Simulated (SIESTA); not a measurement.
Crystal: ReSe2.

```
Re Se
1.0
     6.60650    0.00000    0.00000
    -3.25054    5.88107    0.00000
    -1.73319   -1.20207    6.38798
Re Se
4 8
Direct
  0.25260 0.69730 0.50570
  0.74740 0.30270 0.49430
  0.69620 0.69800 0.50630
  0.30380 0.30200 0.49370
  0.01070 0.87790 0.29110
  0.98930 0.12210 0.70890
  0.01700 0.63800 0.77800
  0.98300 0.36200 0.22200
  0.51250 0.64000 0.77720
  0.48750 0.36000 0.22280
  0.51070 0.87790 0.29110
  0.48930 0.12210 0.70890
```

Base run:

| Item | Value |
| --- | --- |
| Program | SIESTA 5.4.2 |
| Functional | PBE |
| Potentials or basis | unnamed code (PBE files) |
| Basis | DZP (energy shift 0.002 Ry) |
| Grid cutoff | 800 Ry |
| Energy shift | 0.002 Ry |
| k mesh | 5 × 5 × 4 |
| Occupations | fermi-dirac, width 0.05 eV |
| Spin | no spin polarisation |

Its results: band gap on the k mesh 0.76 eV, indirect (least direct gap 0.95 eV); pressure 16.2 GPa; largest force 5.253 eV/Å.

Problem. The run is repeated on the same cell with these changes: potentials or basis from the unnamed code (PBE files) to SG15 1.2 (PBE files) or PseudoDojo by element; valence electrons from 188 to 108. What comes out?

Solution. Band gap on the k mesh 0.73 eV, indirect (least direct gap 0.91 eV); pressure 10.0 GPa; largest force 3.708 eV/Å.

Caveats: semicore shells carry a single zeta, which can move pressures by several GPa and volumes by a few percent; spin-orbit coupling is left out, which moves the levels of the heavy elements; the basis of atomic orbitals isn't converged, which shifts pressures, moduli and gaps; forces of over 1 eV/Å show positions far from the minimum, so gaps and moduli don't describe the material at rest; so large a pressure means that the cell lies far from this level's equilibrium, or that cutoff or potentials fall short (some runs).

Cost: of two timed runs behind this (PBE band structure; inputs of 12 atoms), the shorter took 3.3 min of wall time and the longer 4.2 min, on one thread of Arm Neoverse V1 or Intel Xeon Platinum 8488C (Sapphire Rapids). Launch command of the longer: `siesta ReSe2.fdf > ReSe2.out 2>&1`. The hosts were shared, so the times are rough.
